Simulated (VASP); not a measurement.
**NdAs under changes of volume**

One of the cells (25.207 Å³/atom); the others are scaled copies at fixed shape and fractional positions:

```xyz
2
Lattice="3.9095 0.0000 0.0000 0.0000 3.9095 0.0000 0.0000 0.0000 3.2983" Properties=species:S:1:pos:R:3 pbc="T T T"
Nd    0.0000    0.0000    0.0000
As    1.9548    1.9548    1.6492
```

The cell comes from a database or a generator and needn't be the stable form of this composition.

* Program: VASP 6.6.1
* Functional: PBE
* Potentials or basis: VASP PAW PBE potentials, release 64 (Nd, As)
* Cutoff: 520 eV
* k mesh: 7 × 7 × 8
* Occupations: fermi-dirac, width 0.05 eV
* Spin: collinear spin, ferromagnetic start
* Starting moments: [3.0, 0.0] μB

```csv
volume (Å³/atom),energy over the lowest point (meV/atom),pressure (GPa),moment (μB per cell)
23.230,?,?,?
23.724,1.75,1.3,3.53
24.218,0.00,0.0,3.54
25.207,7.18,-2.2,3.57
25.701,15.34,-3.1,3.59
26.195,26.14,-3.9,3.60
```

Q: What does the run at 23.230 Å³/atom give?

A: Energy over the lowest point 7.57 meV/atom; pressure 2.6 GPa; moment 3.51 μB per cell.

Worked out: A Birch-Murnaghan fit of order 3 (a polynomial in V^(-2/3)) to the other rows has its minimum at 24.20 Å³/atom with B0 = V·E''(V) = 59 GPa and B' = 4.5 at fixed shape and positions, which overstates the stiffness. It gives 7.62 meV/atom at 23.230 Å³/atom, against the run's 7.57, and -dE/dV = 2.6 GPa, against 2.6. A straight line through the other rows of the moment, of slope 0.0296 μB per Å³/atom, extrapolates to 3.51 μB, against the run's 3.51.

Energies are extrapolated to zero smearing.

Caveats: the magnetic or orbital state may not be the lowest; without U or exact exchange the f levels are misplaced, which can close gaps and shift moments and volumes.

Time and hardware: 6 timed runs behind this (PBE equation of state; inputs of 2 atoms) needed 63 s to 1.9 min of wall time each (median 95 s), on one MPI rank of Intel Xeon 6975P-C (Granite Rapids). Launch command: `mpirun -np 1 vasp_std > vasp.out`. The hosts were shared, so the times are rough.
